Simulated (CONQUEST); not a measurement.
# Te2W (Pmn2_1) in CONQUEST: equation of state

Aim: energy against volume of Te2W in PBE, for its equilibrium volume and stiffness.

Program: CONQUEST 1.3. These are calculated values, not measurements. Logs are shortened: lines on timing, memory, paths and dates and some standing lists are left out, and cuts for length are marked.

### Step 1. The crystal as given

The structure is orthorhombic, space group Pmn2_1 (No. 31). Conventional cell: a = 3.496 Å, b = 6.282 Å, c = 14.070 Å, α = 90.00°, β = 90.00°, γ = 90.00°. W (site symmetry m) is surrounded by 6 Te at 2.71 to 2.82 Å and 2 W at 2.86 Å. W (site symmetry m) has 6 Te at 2.71 to 2.82 Å and 2 W at 2.86 Å as nearest neighbours. Te (site symmetry m) has 3 W at 2.71 to 2.72 Å as nearest neighbours. Te (site symmetry m) has 3 W at 2.81 Å as nearest neighbours. Around Te (site symmetry m) lie 3 W at 2.71 Å. Around Te (site symmetry m) lie 3 W at 2.82 Å.

### Step 2. Equation of state, PBE, 24.21 Å³/atom (volume scaled by 0.94)

Conquest_input

```
IO.Title Te2W
IO.Coordinates coords.dat
IO.FractionalAtomicCoords T
IO.Iprint 2
IO.Iprint_init 1
General.NumberOfSpecies 2
General.PseudopotentialType hamann
AtomMove.TypeOfRun static
AtomMove.FullStress T
Grid.PointsAlongX 36
Grid.PointsAlongY 60
Grid.PointsAlongZ 144
DM.SolutionMethod diagon
Diag.MPMesh T
Diag.GammaCentred T
Diag.MPMeshX 8
Diag.MPMeshY 5
Diag.MPMeshZ 2
Diag.kT 0.00183747
minE.SCTolerance 1e-6
SC.MaxIters 100
IO.AtomChargeOutput T
SC.KerkerPreCondition T
SC.KerkerFactor 0.3
SC.LinearMixingFactor 0.3
%block ChemicalSpeciesLabel
1 183.850 W
2 127.600 Te
%endblock
```

coords.dat

```
    6.4716185156     0.0000000000     0.0000000000
    0.0000000000    11.6289209138     0.0000000000
    0.0000000000     0.0000000000    26.0456729157
12
  0.0000000000   0.9005000000   0.5000000000 1 T T T
  0.5000000000   0.0995000000   0.0000000000 1 T T T
  0.5000000000   0.5414000000   0.5149000000 1 T T T
  0.0000000000   0.4586000000   0.0149000000 1 T T T
  0.5000000000   0.8002000000   0.3600000000 2 T T T
  0.0000000000   0.1998000000   0.8600000000 2 T T T
  0.0000000000   0.8517000000   0.1107000000 2 T T T
  0.5000000000   0.1483000000   0.6107000000 2 T T T
  0.5000000000   0.3559000000   0.1551000000 2 T T T
  0.0000000000   0.6441000000   0.6551000000 2 T T T
  0.0000000000   0.2941000000   0.4035000000 2 T T T
  0.5000000000   0.7059000000   0.9035000000 2 T T T
```

Potentials or basis: PseudoDojo NC PBE, DZP, grid of 36 × 60 × 144 points.

Launch:

```bash
> OMP_NUM_THREADS=1 Conquest
```

The program printed:

```text
Simulation cell dimensions:     6.4716 a0 x    11.6289 a0 x    26.0457 a0

      Atomic coordinates (a0)
         Atom         X         Y         Z  Species
            1    0.0000   10.4718   13.0228        1
            2    3.2358    1.1571    0.0000        1
            3    3.2358    6.2959   13.4109        1
            4    0.0000    5.3330    0.3881        1
            5    3.2358    9.3055    9.3764        2
            6    0.0000    2.3235   22.3993        2
            7    0.0000    9.9044    2.8833        2
            8    3.2358    1.7246   15.9061        2
            9    3.2358    4.1387    4.0397        2
           10    0.0000    7.4902   17.0625        2
           11    0.0000    3.4201   10.5094        2
           12    3.2358    8.2089   23.5323        2

         Monkhorst-Pack mesh:   8 x   5 x   2 gamma-centred
        This calculation includes non-local pseudopotentials,
         with a maximum core radius of      7.96707561

    Job title: Te2W
    Job to be run: static calculation

[... 5 lines left out ...]
      Using Fermi-Dirac smearing

    Integration grid size:     36 x   60 x  144

    Integration grid spacing:  0.180 a0 x 0.194 a0 x 0.181 a0

    Number of species:  2
    --------------------------------------------------------
    |   #  mass (au)  Charge (e)  SF Rad (a0)  NSF  Label  |
    --------------------------------------------------------
    |   1    183.850      14.000        8.334   19  W      |
    |   2    127.600      16.000        7.171   18  Te     |
    --------------------------------------------------------
          SCF tolerance:                 0.00000100
          SCF iterations:               100

    The functional used will be GGA PBE96

           radial cut-off to be used is taken to be max PAO cut-off radius for this species:    7.967076

           greatest ang. mom. for making density from PAOs:  2

           radial cut-off to be used is taken to be max PAO cut-off radius for this species:    6.952265

           greatest ang. mom. for making density from PAOs:  2
    Minimum blocs/proc is     4860. Maximum blocs/proc is     4860
    set_atom_dens: In set_atomic_density, electrons :     184.000000000000
 matrix_size & matrix_size_padH =          220         220

    Screened ion int: energy:    -836.069170036062 Ha

    new_SC_potl: Starting.  Tolerance:  0.10000E-05

    PulayMixSC: Starting Pulay mixing, A_up =  0.300 A_dn =  0.300
    PulayMixSC: Spin non-polarised calculation.
    PulayMixSC: with Kerker preconditioning, q0 =  0.300
          Harris-Foulkes Energy            :     -1142.173928047473737 Ha
          GroundState Energy (E-(1/2)TS)   :     -1142.174505227668988 Ha
          Free Energy (E-TS)               :     -1142.175082407864238 Ha
          DFT Total Energy                 :     -1141.866722038269927 Ha
          Total number of electrons        :       184.000000000001450
    PulayMixSC: Pulay iteration     1 residual:              0.82447E-03
          Harris-Foulkes Energy            :     -1142.155123368225532 Ha
          GroundState Energy (E-(1/2)TS)   :     -1142.155665786950067 Ha
          Free Energy (E-TS)               :     -1142.156208205674830 Ha
          DFT Total Energy                 :     -1141.958975916368217 Ha
          Total number of electrons        :       184.000050675314640
    PulayMixSC: Pulay iteration     2 residual:              0.66057E-03
          Harris-Foulkes Energy            :     -1142.122874596895144 Ha
          GroundState Energy (E-(1/2)TS)   :     -1142.123297083257285 Ha
          Free Energy (E-TS)               :     -1142.123719569619652 Ha
          DFT Total Energy                 :     -1142.097199344762885 Ha
          Total number of electrons        :       184.000185668692438
    PulayMixSC: Pulay iteration     3 residual:              0.29759E-03
          Harris-Foulkes Energy            :     -1142.114706216774948 Ha
          GroundState Energy (E-(1/2)TS)   :     -1142.115122776608587 Ha
          Free Energy (E-TS)               :     -1142.115539336442225 Ha
          DFT Total Energy                 :     -1142.106620119345280 Ha
          Total number of electrons        :       184.000180160089627
    PulayMixSC: Pulay iteration     4 residual:              0.11571E-03
          Harris-Foulkes Energy            :     -1142.113327303739879 Ha
          GroundState Energy (E-(1/2)TS)   :     -1142.113744634061050 Ha
          Free Energy (E-TS)               :     -1142.114161964382220 Ha
          DFT Total Energy                 :     -1142.108026405785495 Ha
          Total number of electrons        :       184.000162530228891
    PulayMixSC: Pulay iteration     5 residual:              0.81679E-04
          Harris-Foulkes Energy            :     -1142.112624732754739 Ha
          GroundState Energy (E-(1/2)TS)   :     -1142.113017928819318 Ha
[... 26 lines left out ...]
          Total number of electrons        :       184.000168861080425
    PulayMixSC: Pulay iteration    10 residual:              0.76132E-05
          Harris-Foulkes Energy            :     -1142.112447352282516 Ha
          GroundState Energy (E-(1/2)TS)   :     -1142.112835836278464 Ha
          Free Energy (E-TS)               :     -1142.113224320274412 Ha
          DFT Total Energy                 :     -1142.112434238250444 Ha
          Total number of electrons        :       184.000168927438835
    PulayMixSC: Pulay iteration    11 residual:              0.60359E-05
          Harris-Foulkes Energy            :     -1142.112444018590850 Ha
          GroundState Energy (E-(1/2)TS)   :     -1142.112832820248968 Ha
          Free Energy (E-TS)               :     -1142.113221621907087 Ha
          DFT Total Energy                 :     -1142.112436836641791 Ha
          Total number of electrons        :       184.000171337313986
    PulayMixSC: Pulay iteration    12 residual:              0.30522E-05
          Harris-Foulkes Energy            :     -1142.112444510897149 Ha
          GroundState Energy (E-(1/2)TS)   :     -1142.112833168694124 Ha
          Free Energy (E-TS)               :     -1142.113221826491099 Ha
          DFT Total Energy                 :     -1142.112439409480885 Ha
          Total number of electrons        :       184.000169928088866
    PulayMixSC: Pulay iteration    13 residual:              0.26111E-05
          Harris-Foulkes Energy            :     -1142.112444373266953 Ha
          GroundState Energy (E-(1/2)TS)   :     -1142.112832799641183 Ha
          Free Energy (E-TS)               :     -1142.113221226015185 Ha
          DFT Total Energy                 :     -1142.112442030376769 Ha
          Total number of electrons        :       184.000170409295777
    PulayMixSC: Pulay iteration    14 residual:              0.18344E-05
          Harris-Foulkes Energy            :     -1142.112443913861625 Ha
          GroundState Energy (E-(1/2)TS)   :     -1142.112832381428234 Ha
          Free Energy (E-TS)               :     -1142.113220848995070 Ha
          DFT Total Energy                 :     -1142.112441965993185 Ha
          Total number of electrons        :       184.000170503823824
    PulayMixSC: Pulay iteration    15 residual:              0.14922E-05
          Harris-Foulkes Energy            :     -1142.112444128967809 Ha
          GroundState Energy (E-(1/2)TS)   :     -1142.112832514347019 Ha
          Free Energy (E-TS)               :     -1142.113220899726457 Ha
          DFT Total Energy                 :     -1142.112442959325335 Ha
          Total number of electrons        :       184.000169251893823
    PulayMixSC: Pulay iteration    16 residual:              0.12418E-05
          Harris-Foulkes Energy            :     -1142.112443830046232 Ha
          GroundState Energy (E-(1/2)TS)   :     -1142.112832104530298 Ha
          Free Energy (E-TS)               :     -1142.113220379014365 Ha
          DFT Total Energy                 :     -1142.112443187094641 Ha
          Total number of electrons        :       184.000169316504298
    PulayMixSC: Pulay iteration    17 residual:              0.10790E-05
          Harris-Foulkes Energy            :     -1142.112444051452258 Ha
          GroundState Energy (E-(1/2)TS)   :     -1142.112832252231101 Ha
          Free Energy (E-TS)               :     -1142.113220453010172 Ha
          DFT Total Energy                 :     -1142.112443719002840 Ha
          Total number of electrons        :       184.000167638490097
    PulayMixSC: Pulay iteration    18 residual:              0.85119E-06
    PulayMixSC: Reached SCF tolerance of  0.85119E-06 after     18 iterations
      | Number of electrons      =       184.000168
      |* band energy as 2Tr[K.H] =      -210.220466157114913 Ha
      |  screened ion-ion energy =      -836.069170036062474 Ha
      |  Ha correction           =         1.230581236404661 Ha
      |  XC correction           =       -97.053454984393213 Ha
      | GS Energy as E-(1/2)TS   =     -1142.112832252231101 Ha
      | Free Energy as E-TS      =     -1142.113220453010172 Ha
      |* Harris-Foulkes energy   =     -1142.112444051452258 Ha
      |* DFT total energy        =     -1142.112443719002840 Ha
      |  estimated accuracy      =        -0.000000332449417 Ha

    force: Forces on atoms (Ha/a0)
    force:  Atom   X              Y              Z
    force:     1  -0.0000000000   0.0087385427   0.0018129760
    force:     2   0.0000000000  -0.0087385427   0.0018129760
    force:     3  -0.0000000000  -0.0080571372  -0.0022455251
    force:     4   0.0000000000   0.0080571372  -0.0022455251
    force:     5   0.0000000000   0.0013669143  -0.0406795301
    force:     6  -0.0000000000  -0.0013669143  -0.0406795301
    force:     7  -0.0000000000  -0.0005544964   0.0218838605
    force:     8   0.0000000000   0.0005544964   0.0218838605
    force:     9  -0.0000000000   0.0016330963   0.0400645278
    force:    10  -0.0000000000  -0.0016330963   0.0400645278
    force:    11  -0.0000000000  -0.0014919898  -0.0210491657
    force:    12  -0.0000000000   0.0014919898  -0.0210491657

    force: Maximum force :        0.04067953(Ha/a0) on atom         5 in z direction
    force: Force Residual:        0.02689064 Ha/a0
    force: Total stress:        -13.85691232     0.00000000     0.00000000 GPa
                            -0.00000000   -14.46835159    -0.00000000
                             0.00000000    -0.00000000   -15.49539516
    force: Average pressure:     14.60688635 GPa

    force: Finished force
    get_E_and_F: Change in energy during last step of electronic optimisation: -0.22141E-06

    BIBLIOGRAPHY: Please consider citing the following references in the conquest.bib file

    CONQUEST:         Bowler2002pt, Miyazaki2004, Nakata2020
    Basis:            Bowler2019
    DM:               Bowler:2006xr
    Pseudopotentials: Hamann2013, Bowler2019
    XC functional:    Perdew1996
```

It took 6.4 min on 1 thread of AMD EPYC 7B13 (Zen 3), shared host; peak memory 2.5 GiB.

Results:

| Item | Value |
| --- | --- |
| Free energy | -31078.4840 eV |
| Pressure | 14.6 GPa |
| Largest force | 2.093 eV/Å |
| Band gap on the k mesh | none (metal or under the smearing width) |

Caveat: the basis of atomic orbitals isn't converged, which shifts pressures, moduli and gaps; forces of over 1 eV/Å show positions far from the minimum, so gaps and moduli don't describe the material at rest.

### Step 3. Equation of state, PBE, 24.72 Å³/atom (volume scaled by 0.96)

Conquest_input is that of step 2.

Edit coords.dat of step 2 so:

```diff
@@ -1,4 +1,4 @@
-    6.4716185156     0.0000000000     0.0000000000
-    0.0000000000    11.6289209138     0.0000000000
-    0.0000000000     0.0000000000    26.0456729157
+    6.5171947953     0.0000000000     0.0000000000
+    0.0000000000    11.7108174213     0.0000000000
+    0.0000000000     0.0000000000    26.2290991908
 12
```

Potentials or basis: PseudoDojo NC PBE, DZP, grid of 36 × 60 × 144 points.

Launch:

```bash
> OMP_NUM_THREADS=1 Conquest
```

Run time: 5.4 min. Hardware: 1 thread of AMD EPYC 7B13 (Zen 3), shared host; peak memory 2.4 GiB.

The run converged. Its results:

| Item | Value |
| --- | --- |
| Free energy | -31078.9825 eV |
| Pressure | 11.4 GPa |
| Largest force | 1.637 eV/Å |
| Band gap on the k mesh | none (metal or under the smearing width) |

Caveat: the basis of atomic orbitals isn't converged, which shifts pressures, moduli and gaps; forces of over 1 eV/Å show positions far from the minimum, so gaps and moduli don't describe the material at rest.

### Step 4. Equation of state, PBE, 25.24 Å³/atom (volume scaled by 0.98)

Conquest_input is that of step 3.

Edit coords.dat of step 3 so:

```diff
@@ -1,4 +1,4 @@
-    6.5171947953     0.0000000000     0.0000000000
-    0.0000000000    11.7108174213     0.0000000000
-    0.0000000000     0.0000000000    26.2290991908
+    6.5621423868     0.0000000000     0.0000000000
+    0.0000000000    11.7915842316     0.0000000000
+    0.0000000000     0.0000000000    26.4099952465
 12
```

Launch:

```bash
> OMP_NUM_THREADS=1 Conquest
```

It took 5 min on 1 thread of AMD EPYC 7B13 (Zen 3), shared host; peak memory 2.4 GiB.

The run converged. Its results:

```yaml
Free_energy: -31079.3614 eV
Pressure: 8.4 GPa
Largest_force: 1.226 eV/Å
Band_gap_on_the_k_mesh: none (metal or under the smearing width)
```

Caveat: this functional lacks dispersion, which binds the layers, so the pressure and a relaxed spacing across them are unreliable; the basis of atomic orbitals isn't converged, which shifts pressures, moduli and gaps; forces of over 1 eV/Å show positions far from the minimum, so gaps and moduli don't describe the material at rest.

### Step 5. Equation of state, PBE, 25.75 Å³/atom

Conquest_input is that of step 4.

Edit coords.dat of step 4 so:

```diff
@@ -1,4 +1,4 @@
-    6.5621423868     0.0000000000     0.0000000000
-    0.0000000000    11.7915842316     0.0000000000
-    0.0000000000     0.0000000000    26.4099952465
+    6.6064825317     0.0000000000     0.0000000000
+    0.0000000000    11.8712595149     0.0000000000
+    0.0000000000     0.0000000000    26.5884465735
 12
```

Launch:

```bash
> OMP_NUM_THREADS=1 Conquest
```

Wall time 5 min (1 thread of AMD EPYC 7B13 (Zen 3), shared host); peak memory 2.4 GiB.

Results (log left out):

* Free energy: -31079.6297 eV
* Pressure: 5.6 GPa
* Largest force: 0.836 eV/Å
* Band gap on the k mesh: none (metal or under the smearing width)

Caveat: this functional lacks dispersion, which binds the layers, so the pressure and a relaxed spacing across them are unreliable; the basis of atomic orbitals isn't converged, which shifts pressures, moduli and gaps.

### Step 6. Equation of state, PBE, 26.27 Å³/atom (volume scaled by 1.02)

Conquest_input is that of step 5.

Edit coords.dat of step 5 so:

```diff
@@ -1,4 +1,4 @@
-    6.6064825317     0.0000000000     0.0000000000
-    0.0000000000    11.8712595149     0.0000000000
-    0.0000000000     0.0000000000    26.5884465735
+    6.6502353467     0.0000000000     0.0000000000
+    0.0000000000    11.9498794189     0.0000000000
+    0.0000000000     0.0000000000    26.7645341328
 12
```

Potentials or basis: PseudoDojo NC PBE, DZP, grid of 36 × 60 × 144 points.

Launch:

```bash
> OMP_NUM_THREADS=1 Conquest
```

Run time: 5 min. Hardware: 1 thread of AMD EPYC 7B13 (Zen 3), shared host; peak memory 2.3 GiB.

Results (log left out):

```yaml
Free_energy: -31079.8004 eV
Pressure: 3.3 GPa
Largest_force: 0.482 eV/Å
Band_gap_on_the_k_mesh: none (metal or under the smearing width)
```

Caveat: this functional lacks dispersion, which binds the layers, so the pressure and a relaxed spacing across them are unreliable; the basis of atomic orbitals isn't converged, which shifts pressures, moduli and gaps.

### Step 7. Equation of state, PBE, 26.78 Å³/atom (volume scaled by 1.04)

Conquest_input is that of step 6.

Edit coords.dat of step 6 so:

```diff
@@ -1,4 +1,4 @@
-    6.6502353467     0.0000000000     0.0000000000
-    0.0000000000    11.9498794189     0.0000000000
-    0.0000000000     0.0000000000    26.7645341328
+    6.6934199032     0.0000000000     0.0000000000
+    0.0000000000    12.0274782127     0.0000000000
+    0.0000000000     0.0000000000    26.9383346788
 12
```

Launch:

```bash
> OMP_NUM_THREADS=1 Conquest
```

It took 4.6 min on 1 thread of AMD EPYC 7B13 (Zen 3), shared host; peak memory 2.2 GiB.

The run converged. Its results:

* Free energy: -31079.8860 eV
* Pressure: 1.2 GPa
* Largest force: 0.154 eV/Å
* Band gap on the k mesh: none (metal or under the smearing width)

Caveat: this functional lacks dispersion, which binds the layers, so the pressure and a relaxed spacing across them are unreliable; the basis of atomic orbitals isn't converged, which shifts pressures, moduli and gaps.

### Step 8. Equation of state, PBE, 27.30 Å³/atom (volume scaled by 1.06)

Conquest_input is that of step 7.

Edit coords.dat of step 7 so:

```diff
@@ -1,4 +1,4 @@
-    6.6934199032     0.0000000000     0.0000000000
-    0.0000000000    12.0274782127     0.0000000000
-    0.0000000000     0.0000000000    26.9383346788
+    6.7360543004     0.0000000000     0.0000000000
+    0.0000000000    12.1040884198     0.0000000000
+    0.0000000000     0.0000000000    27.1099210546
 12
```

Launch:

```bash
> OMP_NUM_THREADS=1 Conquest
```

It took 4.6 min on 1 thread of AMD EPYC 7B13 (Zen 3), shared host; peak memory 2.2 GiB.

Results (log left out):

- Free energy: -31079.8915 eV
- Pressure: -0.8 GPa
- Largest force: 0.239 eV/Å
- Band gap on the k mesh: none (metal or under the smearing width)

Caveat: this functional lacks dispersion, which binds the layers, so the pressure and a relaxed spacing across them are unreliable; the basis of atomic orbitals isn't converged, which shifts pressures, moduli and gaps.

### Step 9. Equation of state, PBE

Potentials or basis: PseudoDojo NC PBE, DZP, grid of 36 × 60 × 144 points.

This step only gathers the single runs of the series.

Results:

| Item | Value |
| --- | --- |
| Equilibrium volume | 27.08 Å³/atom |
| Bulk modulus at fixed shape and positions | 100 GPa |
| Pressure derivative of the bulk modulus | 4.7 |

Energy against volume, from the lowest point:
| volume (Å³/atom) | energy (meV/atom) |
| --- | --- |
| 24.205 | 117.29 |
| 24.720 | 75.74 |
| 25.235 | 44.18 |
| 25.750 | 21.81 |
| 26.265 | 7.59 |
| 26.780 | 0.46 |
| 27.295 | 0.00 |

Caveat: the DZP basis gives volumes some 2 % larger than converged bases do, and moduli off by several per cent; the cell was scaled at fixed shape and fractional positions, which overstates the stiffness of a crystal with free parameters, most of all of layers and chains; this functional lacks dispersion, which binds the layers, so the pressure and a relaxed spacing across them are unreliable; the basis of atomic orbitals isn't converged, which shifts pressures, moduli and gaps. The run has no spin-orbit coupling, so splittings on Te, W are missing.
